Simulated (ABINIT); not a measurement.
## ScS: phonons with PBE+D2

ScS:

```
Sc S
1.0
     0.00000    2.58300    2.58300
     2.58300    0.00000    2.58300
     2.58300    2.58300    0.00000
Sc S
1 1
Direct
  0.50000 0.50000 0.50000
  0.00000 0.00000 0.00000
```

* Program: ABINIT 10.8.3 (patched build)
* Task: phonons
* Functional: PBE
* Dispersion: D2
* Potentials or basis: unnamed-code PAW PBE default generated set, frozen core
* Cutoff: 327 eV
* k mesh: 4 × 4 × 4, with 4 shifts
* Occupations: fermi-dirac, width 0.05 eV
* Spin: no spin polarisation
* Stop of the response cycle (tolvrs): 1e-08
* Acoustic sum rule (asr): 2
* Fine-grid cutoff: 653.073 eV

```json
{
 "Pressure": "-0.5 GPa",
 "Highest phonon frequency at Γ, LO-TO splitting left out": "317 cm⁻¹"
}
```

Phonon frequencies in cm⁻¹ (negative: imaginary):
| q point | frequencies |
| --- | --- |
| (0.000, 0.000, 0.000) | 0 0 0 317 317 317 |

It took 2.4 min on 1 thread of Arm Neoverse V2, with other jobs on the host, peak memory 0.56 GiB.

Caveat: the mesh is coarse for a metal's response; the atomic spheres overlap.
